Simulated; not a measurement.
The cell is COD entry 1523327, as deposited and not checked against the literature; nothing was relaxed.

GdMg3: DFT, PBE, all-electron LAPW, scalar-relativistic.

Command: `dft run input.yaml --threads 1 --pin off --max-ram 6144MiB --backend cpu --events-out ev --progress --plain --runs-dir out` The run took 100 s on 1 thread of Intel(R) Xeon(R) Platinum 8375C CPU @ 2.90GHz (Ice Lake) (shared host), peak memory 0.55 GiB.

```yaml
crystal:
  lattice:
    - [0.0, 3.655, 3.655]
    - [3.655, 0.0, 3.655]
    - [3.655, 3.655, 0.0]
  atoms:
    - { symbol: Gd, position: [0.0, 0.0, 0.0], spin: 7.0 }
    - { symbol: Mg, position: [0.5, 0.5, 0.5] }
    - { symbol: Mg, position: [0.25, 0.25, 0.25] }
    - { symbol: Mg, position: [0.75, 0.75, 0.75] }
magnetization:
  spin_polarized: true
kpoints:
  mp_grid: { grid: [8, 8, 8] }
  band_path:
    path:
      - [0.0, 0.0, 0.0]
      - [0.5, 0.0, 0.5]
      - [0.625, 0.25, 0.625]
      - [0.375, 0.375, 0.75]
      - [0.0, 0.0, 0.0]
      - [0.5, 0.5, 0.5]
      - [0.5, 0.25, 0.75]
      - [0.5, 0.0, 0.5]
    npoints: 14
scf:
  occupations: { method: fermi_dirac, width: 0.08 }
hamiltonian:
  xc: pbe
  pseudopotentials: { kind: all_electron, lapw: { basis_error: 0.001 } }
output:
  forces: true
  stress: true
  eigenvalues: true
  fatbands: true
  populations: true
  dos: { projected: true, de: 0.2, e_range: [-14, 8] }
```

Output:

```
Gd: projections on atomic orbitals take those of the free atom 1s2 2s2 2p6 3s2 3p6 3d10 4s2 4p6 4d10 4f7 5s2 5p6 5d1 6s2, of charge +0.00 (hamiltonian.pseudopotentials.projection_atoms)
Mg: projections on atomic orbitals take those of the free atom 1s2 2s2 2p6 3s2, of charge +0.00 (hamiltonian.pseudopotentials.projection_atoms)
LAPW: plane waves up to 6.456 Å⁻¹, error target 1.0e-3 eV per atom; small_component_spin mean_spin; Mg in spheres of 1.388 Å, 10 of its electrons in bands, Dirac shells []; Gd in spheres of 1.777 Å, 28 of its electrons in bands, Dirac shells []
Engine: dft
Pseudopotentials: kind: all_electron
Pseudopotential: Gd, LAPW, valence charge 28, Koelling and Harmon's equation, gaussian nucleus
Pseudopotential: Mg, LAPW, valence charge 10, Koelling and Harmon's equation, gaussian nucleus
Functional definition: PBE
  parameter kappa = 0.804
  parameter beta = 0.06672455060314922
  exchange = pbe_x(kappa = kappa, mu = beta*pi^2/3)
  correlation = pbe_c(beta = beta)
Crystal: 4 atoms, lattice volume = 97.654 Å³
Basis set: ecut = 158.8042864123709 eV, 459 PW (Γ), exchange–correlation at level 2
Bands: 39, of which v1, the nominal top of the filled ones, is band 29 counted from 1 (28 counted from 0)
Symmetry: 48 space group operations
Space group: Fm-3m (ITA 225), of the structure as read, at distance tolerance 4.6e-5 Å
Magnetic group: BNS 225.116 (UNI 1618), of the structure as read, at distance tolerance 4.6e-5 Å
k-points: 29 of 512
Non-local potential: Gd, projectors of the file, none
Non-local potential: Mg, projectors of the file, none
Initial density: superposition of atomic densities (chi_scale 0.1, normalization cell)
Starting moments: Σ|m| = 7 μB on 1 of 4 sites
Initial wavefunctions: plane waves of lowest kinetic energy (no species holds an atomic orbital)
Functional: x = pbe(κ = 0.804, μ = 0.2195149727645171), c = pbe(β = 0.06672455060314922)
iter 1 solved again at ethr=2.94e-4 eV; its pass at ethr=1.00e-1 eV (dr2=1.70e-1 eV) is discarded
SCF iter   1: F=—  HF=-323047.807807 eV  |F-HF|=—  |Δ(HF+E_count)|=         —  Δρ=6.28e-3 (↑6.28e-3 ↓5.33e-3)  dr2=1.71e-1  dr2_m=3.93e-3  M=7.208 μB ∫|m|=7.270 μB  β_m=0.30  ethr=2.94e-4  ⟨swp⟩=2.5  Hψ=14991  notcnv=0
Mixer restart at iter 1: flushing history
preconditioner: auto → Kerker (q_TF=auto, 2.501 Å⁻¹)  [metal: Δε(μ)=0.028 eV  Ē_g=5.111 eV  σ=0.080 eV  W_gap=0.09  n_scr=26 (ndim 8)  ℏωp=15.0 eV  f_vac=0.000  D(μ)=2.41/eV (n_scr^D=14)]
spin=Collinear: Kerker preconditioning applied to the charge; magnetization (m = ρ↑ − ρ↓) channel mixes plain (no charge-response kernel on spin).
SCF iter   2: F=—  HF=-323047.734781 eV  |F-HF|=—  |Δ(HF+E_count)|=   7.30e-2  Δρ=4.84e-3 (↑4.84e-3 ↓4.57e-3)  dr2=9.45e-2  dr2_m=2.88e-3  M=7.248 μB ∫|m|=7.312 μB  β_m=0.44  ethr=2.94e-4  ⟨swp⟩=2.0  Hψ=6571  notcnv=0
SCF iter   3: F=—  HF=-323047.761709 eV  |F-HF|=—  |Δ(HF+E_count)|=   2.69e-2  Δρ=3.13e-3 (↑3.13e-3 ↓2.80e-3)  dr2=5.10e-2  dr2_m=4.71e-4  M=7.238 μB ∫|m|=7.319 μB  β_m=0.47  ethr=1.63e-4  ⟨swp⟩=2.0  Hψ=6497  notcnv=0
SCF iter   4: F=—  HF=-323047.795737 eV  |F-HF|=—  |Δ(HF+E_count)|=   3.40e-2  Δρ=1.38e-3 (↑1.37e-3 ↓1.38e-3)  dr2=1.16e-2  dr2_m=9.36e-5  M=7.220 μB ∫|m|=7.316 μB  β_m=0.73  ethr=8.80e-5  ⟨swp⟩=2.0  Hψ=6594  notcnv=0
SCF iter   5: F=—  HF=-323047.811129 eV  |F-HF|=—  |Δ(HF+E_count)|=   1.54e-2  Δρ=9.84e-4 (↑9.84e-4 ↓9.63e-4)  dr2=5.40e-3  dr2_m=1.79e-5  M=7.195 μB ∫|m|=7.296 μB  β_m=0.87  ethr=1.99e-5  ⟨swp⟩=2.3  Hψ=6585  notcnv=0
iter 6 solved again at ethr=7.30e-8 eV; its pass at ethr=9.31e-6 eV (dr2=4.24e-5 eV) is discarded
SCF iter   6: F=—  HF=-323047.823280 eV  |F-HF|=—  |Δ(HF+E_count)|=   1.22e-2  Δρ=1.12e-4 (↑6.62e-5 ↓1.12e-4)  dr2=4.28e-5  dr2_m=2.65e-6  M=7.142 μB ∫|m|=7.255 μB  β_m=0.77  ethr=7.30e-8  ⟨swp⟩=2.5  Hψ=11352  notcnv=0
SCF iter   7: F=—  HF=-323047.823225 eV  |F-HF|=—  |Δ(HF+E_count)|=   5.47e-5  Δρ=9.83e-5 (↑6.19e-5 ↓9.83e-5)  dr2=1.32e-5  dr2_m=4.15e-6  M=7.139 μB ∫|m|=7.252 μB  β_m=0.88  ethr=7.30e-8  ⟨swp⟩=2.9  Hψ=6803  notcnv=0
SCF iter   8: F=—  HF=-323047.823330 eV  |F-HF|=—  |Δ(HF+E_count)|=   1.05e-4  Δρ=3.69e-5 (↑2.66e-5 ↓3.69e-5)  dr2=1.04e-6  dr2_m=7.95e-7  M=7.135 μB ∫|m|=7.247 μB  β_m=0.94  ethr=2.28e-8  ⟨swp⟩=3.0  Hψ=7103  notcnv=0
SCF iter   9: F=—  HF=-323047.823389 eV  |F-HF|=—  |Δ(HF+E_count)|=   5.96e-5  Δρ=1.55e-5 (↑1.08e-5 ↓1.55e-5)  dr2=2.56e-7  dr2_m=1.23e-7  M=7.131 μB ∫|m|=7.244 μB  β_m=0.97  ethr=1.80e-9  ⟨swp⟩=3.0  Hψ=7339  notcnv=0
SCF iter  10: F=—  HF=-323047.823407 eV  |F-HF|=—  |Δ(HF+E_count)|=   1.79e-5  Δρ=5.43e-6 (↑4.24e-6 ↓5.43e-6)  dr2=1.01e-7  dr2_m=3.82e-9  M=7.129 μB ∫|m|=7.241 μB  β_m=0.99  ethr=4.41e-10  ⟨swp⟩=3.0  Hψ=7407  notcnv=0
SCF iter  11: F=—  HF=-323047.823408 eV  |F-HF|=—  |Δ(HF+E_count)|=   1.32e-6  Δρ=3.92e-6 (↑3.92e-6 ↓3.38e-6)  dr2=1.46e-8  dr2_m=9.73e-9  M=7.128 μB ∫|m|=7.240 μB  β_m=0.99  ethr=1.74e-10  ⟨swp⟩=3.0  Hψ=7424  notcnv=0
SCF iter  12: F=—  HF=-323047.823409 eV  |F-HF|=—  |Δ(HF+E_count)|=   4.59e-7  Δρ=8.23e-7 (↑8.23e-7 ↓5.53e-7)  dr2=2.00e-9  dr2_m=1.93e-10  M=7.128 μB ∫|m|=7.241 μB  β_m=0.99  ethr=2.52e-11  ⟨swp⟩=3.0  Hψ=7353  notcnv=0
SCF iter  13: F=—  HF=-323047.823409 eV  |F-HF|=—  |Δ(HF+E_count)|=   7.16e-9  Δρ=1.52e-6 (↑8.32e-7 ↓1.52e-6)  dr2=2.17e-9  dr2_m=1.13e-9  M=7.128 μB ∫|m|=7.241 μB  β_m=0.94  ethr=3.59e-12 (applied; sched 3.45e-12)  ⟨swp⟩=3.0  Hψ=6884  notcnv=0
SCF iter  14: F=-323047.823409 eV  HF=-323047.823409 eV  |F-HF|=1.86e-9  |Δ(HF+E_count)|=   3.84e-9  Δρ=2.83e-7 (↑2.14e-7 ↓2.83e-7)  dr2=1.79e-11  dr2_m=5.14e-11  M=7.128 μB ∫|m|=7.241 μB  ethr=3.45e-12  ⟨swp⟩=2.0  Hψ=6556  notcnv=0
SCF 1 converged in 14 iterations: F = -323047.823409 eV  dr2 = 1.79e-11
NSCF: frozen V_eff on 99 k-points
SCF converged after 14 iterations
Magnetization: 7.1281 μB (32.5641 up, 25.4359 down)
Absolute magnetization: 7.2407 μB (∫|ρ↑−ρ↓|)
Spin contamination: 0.0459 ħ² per cell (⟨S²⟩ above its minimum at these occupations)
Per-site moments (μB) at R_I (Å): [(7.109306348227147, 1.7773650431016623), (-0.023936229439408763, 1.3879577605634748), (0.0026940699868065465, 1.3879577605634748), (0.0026940699868065465, 1.3879577605634748)]
Free energy (F): -323047.823409 eV
Harris-Foulkes:  -323047.823409 eV  (|F-HF|=1.86e-9)
Internal energy: -323047.760667 eV  (E = F + TS)
E sigma→0 (E₀):  -323047.792038 eV
Entropy (-TS):   -0.062742 eV (-15.685 meV/atom)
Fermi energy:    8.568709 eV
--- Per-component energies (eV) ---
  E_band       = -2392.920314
  E_kinetic    = 349750.209105
  E_xc         = -8148.744488
  E_electrostatic = -664649.225283  (all electrons and nuclei)
  E_smearing   = -0.062742  (= −TS)
  E_closure    = 0.000000  (closes the sum)
  E_atoms      = -323028.847103  (free atoms, spherical and without spin; not in F)
  Σ components = -323047.823409   (vs F -323047.823409, Δ=0.00e0)
  Basis errors (estimates in eV, not in F): energy 3.3e-4 per atom: plane waves 2.9e-4 (1.5e-4 summed), levels above the bands 3.3e-26, relativity 6.6e-8, radial functions 4.4e-5, core shells 3.8e-7; eigenvalues (radial functions only) 2.5e-6; not estimated: angular momenta, meshes, grids; target (lapw.basis_error) 1.0e-3; muffin-tin radii Mg 1.388 Å, Gd 1.777 Å
--- Forces (eV/Å), atoms counted from 1 ---
  atom   1  Gd     0.00000000    -0.00000000     0.00000000
  atom   2  Mg    -0.00000000     0.00000000     0.00000000
  atom   3  Mg     0.00000000     0.00000000    -0.00000000
  atom   4  Mg     0.00000000    -0.00000000     0.00000000
  max |Σ_I F_I| component: 2.02e-18 eV/Å
--- Stress (GPa, compression-positive) ---
        0.851869       0.000000      -0.000000
        0.000000       0.851869       0.000000
       -0.000000       0.000000       0.851869
  P = ⅓ Tr σ = 0.8519 GPa (8.519 kbar)
--- Band table (eV; the first three rows and the last of 58) ---
  k-point 0 ↑: bands = ["-134.9113", "-134.9113", "-134.9045", "-134.9045", "-134.9045", "-67.0195", "-66.9697", "-66.9694", "-36.6901", "-33.7744", "-33.7744", "-33.7744", "-33.7284", "-33.7284", "-33.7284", "-33.7246", "-33.7246", "-33.7246", "-14.1483", "-14.1483", "-14.1483", "2.2468", "3.8639", "3.8867", "3.8867", "3.8867", "3.9179", "3.9179", "3.9179", "7.7705", "7.7705", "7.7705", "9.2761", "9.2761", "10.7036", "10.7036", "10.7036", "11.1738", "13.1462"]
  k-point 1 ↑: bands = ["-134.9113", "-134.9113", "-134.9045", "-134.9045", "-134.9045", "-67.0195", "-66.9697", "-66.9695", "-36.6901", "-33.7745", "-33.7745", "-33.7744", "-33.7282", "-33.7282", "-33.7281", "-33.7248", "-33.7247", "-33.7247", "-14.1510", "-14.1487", "-14.1487", "2.3998", "3.8654", "3.8861", "3.8880", "3.8880", "3.9158", "3.9158", "3.9180", "7.3831", "7.8202", "7.8202", "9.0482", "9.0482", "10.2968", "11.1320", "11.1320", "11.6236", "12.9763"]
  k-point 2 ↑: bands = ["-134.9113", "-134.9113", "-134.9045", "-134.9045", "-134.9045", "-67.0195", "-66.9697", "-66.9695", "-36.6901", "-33.7746", "-33.7746", "-33.7743", "-33.7278", "-33.7278", "-33.7273", "-33.7256", "-33.7249", "-33.7249", "-14.1575", "-14.1496", "-14.1496", "2.8471", "3.8690", "3.8849", "3.8911", "3.8911", "3.9110", "3.9110", "3.9181", "6.5213", "7.8277", "7.8277", "8.9612", "8.9612", "9.7311", "11.5327", "11.6187", "11.6187", "12.9600"]
  k-point 28 ↓: bands = ["-129.0518", "-129.0518", "-129.0518", "-129.0513", "-129.0513", "-67.0255", "-66.9703", "-66.9703", "-33.7828", "-33.7812", "-33.7812", "-33.7373", "-33.7297", "-33.7270", "-33.7270", "-33.7259", "-33.7259", "-33.5848", "-11.9045", "-11.9045", "-11.8959", "5.4264", "5.8403", "5.8403", "6.5438", "8.9070", "8.9070", "9.0478", "9.0625", "9.0625", "9.0634", "9.0647", "9.8117", "9.8117", "10.2314", "10.8804", "11.7041", "13.7235", "14.2897"]
--- Löwdin populations: 4 sites ---
  site symbol       q [e]    m [muB]
     0     Gd     65.3994     7.2440
     1     Mg     11.0753    -0.0324
     2     Mg     11.1341    -0.0214
     3     Mg     11.1341    -0.0214
  spilling = 0.012570 (of n_electrons = 100.000000)
```

populations.tsv:

```
# site	symbol	l	j	q_up	q_dn
# orbitals = lowdin
# n_electrons = 100.000000
# spilling = 0.012570
# projection_atom_Gd: 1s2 2s2 2p6 3s2 3p6 3d10 4s2 4p6 4d10 4f7 5s2 5p6 5d1 6s2
# projection_atom_Mg: 1s2 2s2 2p6 3s2
0	Gd	0_1S	-	1.000000	1.000000
0	Gd	0_2S	-	0.999998	0.999998
0	Gd	0_3S	-	0.999969	0.999968
0	Gd	0_4S	-	0.999657	0.999656
0	Gd	0_5S	-	0.993723	0.995233
0	Gd	0_6S	-	0.563415	0.502890
0	Gd	1_2P	-	3.000000	3.000000
0	Gd	1_3P	-	2.999999	2.999999
0	Gd	1_4P	-	2.999984	2.999986
0	Gd	1_5P	-	2.997236	2.993042
0	Gd	2_3D	-	4.999999	4.999998
0	Gd	2_4D	-	4.999987	4.999959
0	Gd	2_5D	-	1.771162	1.436981
0	Gd	3_4F	-	6.996593	0.149990
1	Mg	0_1S	-	0.999966	0.999966
1	Mg	0_2S	-	0.996603	0.996531
1	Mg	0_3S	-	0.525187	0.557666
1	Mg	1_2P	-	2.999716	2.999666
2	Mg	0_1S	-	0.999938	0.999935
2	Mg	0_2S	-	0.993958	0.993698
2	Mg	0_3S	-	0.563382	0.585226
2	Mg	1_2P	-	2.999094	2.998900
3	Mg	0_1S	-	0.999938	0.999935
3	Mg	0_2S	-	0.993958	0.993698
3	Mg	0_3S	-	0.563382	0.585226
3	Mg	1_2P	-	2.999094	2.998900
```

Where the f shell is localised, expect the real compound to differ from this run without U.

The magnetic state is the one reached from the start moments; no search over orders was made, so it needn't be the ground state.
